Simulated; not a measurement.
SiO₂ (P3_121) under several functionals

Plane-wave DFT with scalar-relativistic PAW potentials. The same structure was relaxed (cell and atoms, symmetry kept) in separate runs at each level. No spin polarisation.

Question: How do the levels PBE, PBEsol, r2SCAN compare?

Answer:
| level | cutoff (eV) | k mesh | V (Å³/atom) | a (Å) | c (Å) | gap (eV) |
| --- | --- | --- | --- | --- | --- | --- |
| r2SCAN | 500 | 6×6×4 | 12.627 | 4.922 | 5.417 | 6.60 |
| PBEsol | 420 | 6×6×4 | 12.815 | 4.948 | 5.440 | 5.72 |
| PBE | 420 | 6×6×4 | 13.345 | 5.018 | 5.507 | 5.69 |

The usual order of volumes, PBEsol < PBE, holds here (12.815, 13.345 Å³/atom). As a rule PBEsol, built on the gradient expansion of slowly varying densities, lies between LDA and PBE; PBE's stronger gradient term for exchange weakens bonds. r2SCAN lies 5.4 % under PBE in volume. Each gap belongs to its own cell, so it mixes the functional's effect with that of the volume; gaps are the least found on the k mesh or on a band path.

Cost: 3 timed runs behind this (inputs of 9 atoms) needed 17 s to 1.9 min of wall time each, on 2 to 4 threads of Arm Neoverse V2 or Intel Xeon 6975P-C (Granite Rapids). The hosts were shared, and the program was a development build.
